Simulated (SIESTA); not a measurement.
Sn2Ir:

```
CELL_PARAMETERS angstrom
0.00000 3.16900 3.16900
3.16900 0.00000 3.16900
3.16900 3.16900 0.00000
ATOMIC_POSITIONS crystal
Ir 0.00000 0.00000 0.00000
Sn 0.75000 0.75000 0.75000
Sn 0.25000 0.25000 0.25000
```

```yaml
Program: SIESTA 5.4.2
Task: relaxation of cell and atoms
Functional: PBE
Potentials_or_basis: SG15 1.2 (PBE files) or PseudoDojo by element
Basis: DZP (energy shift 0.003 Ry; two zetas on semicore shells)
Grid_cutoff: 800 Ry
Energy_shift: 0.003 Ry
k_mesh: 5 × 5 × 5
Occupations: fermi-dirac, width 0.05 eV
Spin: no spin polarisation
```

At the start: pressure 9.0 GPa; volume 21.22 Å³/atom.

Q: How do energy, volume and symmetry change on relaxing?

A: Over 4 steps the energy falls by 40.4 meV/atom and the volume is 22.72 Å³/atom (+7.1 %); space group Fm-3m (No. 225, to 0.05 Å).

Step by step:
```tsv
step	energy change (eV)	largest force (eV/Å)	pressure (GPa)	volume (Å³)
1	0.0000	0.0000	9.05	63.65
2	-0.0296	0.0000	7.74	64.22
3	-0.1206	0.0000	0.49	67.86
4	-0.1211	0.0000	-0.03	68.17
```

Final structure:
```cif
data_structure
_symmetry_space_group_name_H-M 'P 1'
_symmetry_Int_Tables_number 1
_cell_length_a 4.5853
_cell_length_b 4.5853
_cell_length_c 4.5853
_cell_angle_alpha 60.000
_cell_angle_beta 60.000
_cell_angle_gamma 60.000
_cell_volume 68.17
loop_
_atom_site_label
_atom_site_type_symbol
_atom_site_fract_x
_atom_site_fract_y
_atom_site_fract_z
_atom_site_occupancy
Ir1 Ir 0.00000 0.00000 0.00000 1
Sn1 Sn 0.75000 0.75000 0.75000 1
Sn2 Sn 0.25000 0.25000 0.25000 1
```

Caveat: the basis of atomic orbitals isn't converged, which shifts pressures, moduli and gaps.

Cost: the PBE cell relaxation behind this (3 atoms in its input) took 2.8 min on one thread of Intel Xeon 6975P-C (Granite Rapids). Launch command: `siesta Sn2Ir.fdf > Sn2Ir.out 2>&1`. The host was shared with other jobs, which can slow a run.
